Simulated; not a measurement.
Runs of the program on Pb. Symmetry: C2/m, No. 12, monoclinic system. The conventional cell has a = 6.077 Å, b = 3.501 Å, c = 6.452 Å, α = 90.00°, β = 109.14°, γ = 90.00°. Around Pb (site symmetry m) lie 10 Pb at 3.34 to 3.51 Å. This isn't the form of Pb at room conditions, which is fcc.

| task | level | cutoff (eV) | pressure (GPa) | V0 of scaled cells (Å³/atom) | B0 (GPa) | largest force (eV/Å) |
| --- | --- | --- | --- | --- | --- | --- |
| equation of state | r2SCAN | - | - | (c) | 43 | - |
| band structure | LDA | 175 | -3.2 | - | - | 0.18 |
| band structure | PBE | 174 | 0.8 | - | - | 0.08 |
| band structure | PBEsol | 174 | -1.8 | - | - | 0.14 |
| equation of state | PBEsol | - | - | (b) | (a) | - |

Alike in all rows: potentials or basis all-electron LAPW, scalar-relativistic; no spin polarisation; cell as given; k mesh 9 × 9 × 5; smearing fermi-dirac 0.05 eV; basis error allowed 0.001 eV/atom.

Task: Fill in the values left out.

Result: (a) 46; (b) 31.05; (c) 32.14.

Caveats: the cell was scaled at fixed shape and fractional positions, which overstates the stiffness of a crystal with free parameters, most of all of layers and chains (some runs).

Wall times with 2 atoms in the input: PBEsol band structure, 28 s; PBE band structure, 28 s; LDA band structure, 28 s; PBEsol equation of state, 2.8 min; r2SCAN equation of state, 3.5 min. They ran on one thread of AMD EPYC 7R43 (Zen 3) or Intel Xeon Platinum 8488C (Sapphire Rapids). Each time covers all that its run computed. The hosts were shared, and the program was a development build.
